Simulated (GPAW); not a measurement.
The system is C.

```
C
1.0
     2.12732   -1.22828    0.00000
     2.12732    1.22828    0.00000
    -1.37907    0.00000    3.50283
C
2
Direct
  0.16664 0.16664 0.99991
  0.83336 0.83336 0.00009
```

This is a stacking variant of graphite.

| Property | Result |
| --- | --- |
| Program | GPAW 26.7.0 |
| Task | relaxation of cell and atoms |
| Functional | PBEsol |
| Dispersion | D3(BJ) |
| Potentials or basis | PAW data sets generated in the run's folder for this functional |
| Cutoff | 800 eV |
| Basis | pw |
| k mesh | 9 × 9 × 6 |
| Occupations | fermi-dirac, width 0.05 eV |
| Spin | no spin polarisation |

At the start: pressure 0.0 GPa; volume 9.15 Å³/atom.

How do energy, volume and symmetry change on relaxing?

Over 8 steps the energy falls by 4.7 meV/atom and the volume is 8.40 Å³/atom (-8.2 %); space group R-3m (No. 166, to 0.05 Å).

Step by step:
```tsv
step	energy change (eV)	largest force (eV/Å)	pressure (GPa)	volume (Å³)
1	0.0000	0.0190	0.01	18.31
2	-0.0004	0.0102	-0.42	18.31
3	-0.0018	0.0291	-2.25	18.25
4	-0.0027	0.0492	-3.03	18.16
5	-0.0053	0.0870	-4.54	17.69
6	-0.0071	0.0987	-4.24	17.16
7	-0.0086	0.0553	-1.98	16.83
8	-0.0094	0.0191	0.04	16.80
```

Final structure:
```
CELL_PARAMETERS angstrom
2.12931 -1.22909 -0.00341
2.12931 1.22909 -0.00341
-1.38607 0.00000 3.21249
ATOMIC_POSITIONS crystal
C 0.16642 0.16642 0.99936
C 0.83358 0.83358 0.00064
```

Caveat: the real-space grid changes only in steps as the cell moves.

Cost: the PBEsol+D3(BJ) cell relaxation behind this (2 atoms in its input) took 3.3 min (wall time) on one thread of Arm Neoverse V1. The host was shared with other jobs.
